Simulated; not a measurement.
Take a crystal in which Ca has been replaced by Mg on all its sites, with the cell rescaled by a rough guess (in some cases also distorted within its space group) and nothing relaxed:

```cif
data_structure
_symmetry_space_group_name_H-M 'P 1'
_symmetry_Int_Tables_number 1
_cell_length_a 3.3510
_cell_length_b 3.3510
_cell_length_c 3.3510
_cell_angle_alpha 108.557
_cell_angle_beta 108.557
_cell_angle_gamma 111.317
_cell_volume 28.94
loop_
_atom_site_label
_atom_site_type_symbol
_atom_site_fract_x
_atom_site_fract_y
_atom_site_fract_z
_atom_site_occupancy
Mg1 Mg 0.50000 0.50000 0.00000 1
```

Theory: DFT PBE, scalar-relativistic, plane waves, PAW.

Plane waves to 420 eV, a k mesh through Γ of 16×16×16 on the computed 1-atom cell and Gaussian smearing (0.10 eV); no spin polarisation.

(1) What pressure does the cell carry?

(2) Is it a metal on this mesh?

Answers

(1) The pressure is -5.0 GPa (positive in compression), so the cell would contract.

(2) Yes, a band crosses the Fermi level.

This bcc form isn't the element's structure at ambient conditions.

Timing: the PBE single point behind this took 3.6 s (wall time) on one thread (processor not recorded). The program was a development build.
